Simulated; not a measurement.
The system is Cd2SeS.

```
Cd Se S
1.0
     4.29765    0.00000    0.00000
    -2.14883    3.72188    0.00000
     0.00000    0.00000    7.00787
Cd Se S
2 1 1
Direct
  0.33333 0.66667 0.00964
  0.00000 0.00000 0.49023
  0.33333 0.66667 0.62575
  0.00000 0.00000 0.12238
```

The cell comes from a database or a generator and needn't be the stable form of this composition.

Base run:

| Item | Value |
| --- | --- |
| Program | unnamed code |
| Functional | PBE |
| Potentials or basis | built-in PAW |
| Cutoff | 420 eV (not typed: the program's choice for these potentials) |
| k mesh | 7 × 7 × 4 |
| Occupations | fermi-dirac, width 0.05 eV |
| Spin | no spin polarisation |

Its results: band gap on the k mesh 0.68 eV, direct; pressure -0.3 GPa; largest force 0.041 eV/Å.

**Question.** The run is repeated on the same cell with these changes: functional from PBE to PBEsol. What comes out?

**Answer.** Band gap on the k mesh 0.56 eV, direct; pressure -3.0 GPa; largest force 0.031 eV/Å.

PBEsol binds more tightly than PBE, so the same cell stands under less pressure.

Caveats: the PAW data sets come from PBE, with cores solved anew for the run's functional, which leaves a small shift of forces and pressure (some runs).

Wall-clock times with 4 atoms in the input: PBEsol band structure, 22 s; PBE band structure, 23 s. They ran on one thread of Intel Xeon at 2.3 GHz. Each time covers all that its run computed. The hosts were shared, so the times are rough. The program was a development build.
